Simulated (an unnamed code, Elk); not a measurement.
**Code against code: AgI (F-43m)**

```xyz
2
Lattice="0.0000 3.2365 3.2365 3.2365 0.0000 3.2365 3.2365 3.2365 0.0000" Properties=species:S:1:pos:R:3 pbc="T T T"
Ag    0.0000    0.0000    0.0000
I     4.8548    4.8548    4.8548
```

Cell and positions are as listed in the database, not relaxed. Both programs use PBEsol, scalar-relativistic bands, a 6×6×6 mesh for the density and a 12×12×12 mesh for the levels. Elk 11.2.3 with local patches: APW+lo, RKmax 7.5, extra and conduction local orbitals on the fine mesh. The unnamed code: LAPW with a basis error target of 1 meV/atom.

Q: Elk gives a gap of 1.180 eV and a least direct gap of 1.180 eV on the mesh. What does the unnamed code give?

A: 1.198 and 1.198 eV: differences of 18 and 18 meV.

Q: How do the interband spectra along x compare, as means of ε₂ over windows of 3 eV (independent particles; Gaussian lines of σ = 0.15 eV in the unnamed code, Lorentzian lines of half width 0.11 eV in Elk)?

A: 

| window (eV) | Elk | unnamed code | unnamed code/Elk |
| --- | --- | --- | --- |
| 3 to 6 | 4.58 | 4.68 | 1.02 |
| 6 to 9 | 5.43 | 5.58 | 1.03 |
| 9 to 12 | 1.76 | 1.74 | 0.99 |
| 12 to 15 | 0.97 | 0.96 | 0.98 |
| 15 to 18 | 0.80 | 0.80 | 1.00 |
| 18 to 21 | 0.53 | 0.53 | 0.99 |
| 21 to 24 | 0.33 | 0.32 | 0.97 |
| 24 to 27 | 0.31 | 0.30 | 0.99 |

Lorentzian tails move some weight between windows, most of all next to a gap or a strong peak.

Q: How do the band masses at Γ compare (mₑ, negative for holes; Cartesian directions; Elk from fits to levels on short lines; the unnamed code from band slopes)?

A: 

```csv
side,direction,branch from the edge,Elk,unnamed code
conduction,100,1,0.152,0.153
conduction,110,1,0.152,0.153
conduction,111,1,0.152,0.153
```

Further branches (9) aren't compared: Elk's levels there step or bend so that two fits differ by over 2.5 %, or its lines don't pass them; those are likely the poorer matches.

Limits of these numbers: no spin-orbit coupling on heavy atoms; semilocal gaps are low, and what follows the gap (onsets, screening, light masses) shifts with it; filled d bands lie too high at this level, so their transitions start too early; an audit marked the listed cell as up to 0.3 per cent off later refinements; without spin-orbit coupling, bands that meet at the valence top are not the light and heavy holes of experiment.

Time and hardware (inputs of 2 atoms): wall time, on one thread of Arm Neoverse N1: PBEsol band structure in the unnamed code, 3.3 min. The times give a sense of scale. The hosts were shared, and the unnamed code was a development build.
